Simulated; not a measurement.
RhPb₂: what symmetry allows forces and stress to be

```
Rh Pb
1.0
    -3.31067    3.31067    3.17683
     3.31067   -3.31067    3.17683
     3.31067    3.31067   -3.17683
Rh Pb
2 4
Direct
  0.25000 0.25000 0.00000
  0.75000 0.75000 0.00000
  0.63847 0.13847 0.77694
  0.13847 0.36153 0.50000
  0.36153 0.86153 0.22306
  0.86153 0.63847 0.50000
```

All numbers below come from an electronic-structure code, DFT PBE, scalar-relativistic, plane waves, PAW.

Cutoff 420 eV; k points 8×8×8 on the computed 6-atom cell (Γ-centred); Gaussian smearing, width 0.10 eV; no spin polarisation.

This distorted cell has space group I4/mcm, with 16 operations.

**Question.** Without a calculation: in which directions can each atom feel a force?

**Answer.** A force must be left unchanged by every operation that keeps its atom in place, so it lies in the space that those operations leave fixed. Atoms that the group maps onto each other feel forces of one size.
```
atom site symmetry operations at the site equivalent to atom allowed force (Cartesian)
 Rh1            422                       8                   1                       none
 Rh2            422                       8                   1                       none
 Pb3           m.2m                       4                   3   along (0.71, 0.71, 0.00)
 Pb4           m.2m                       4                   3  along (0.71, -0.71, 0.00)
 Pb5           m.2m                       4                   3   along (0.71, 0.71, 0.00)
 Pb6           m.2m                       4                   3  along (0.71, -0.71, 0.00)
```

That leaves 1 independent force component of 18. A relaxation in this cell that keeps the symmetry moves the atoms in these directions alone.

**Question.** And the stress tensor?

**Answer.** It must be invariant under the point group, which leaves 2 independent components: yz, xz, xy vanish; xx = yy.

**Question.** Do the computed values obey this?

**Answer.** Yes. Forces (eV/Å):
```
Rh1  0.000  0.000  0.000
Rh2  0.000  0.000  0.000
Pb3  3.149  3.149  0.000
Pb4 -3.149  3.149  0.000
Pb5 -3.149 -3.149  0.000
Pb6  3.149 -3.149  0.000
```

Stress (GPa, compression positive, xx yy zz yz xz xy): 6.71 6.71 -6.74 0.00 0.00 0.00. The program imposes the same operations on density, forces and stress, so this confirms the analysis and is no independent test of the calculation.

Spin–orbit coupling is left out, which can shift energies with elements as heavy as these.

The PBE single point behind this (6 atoms in its input) took 49 s of wall time on one thread (processor not recorded). The program was a development build.
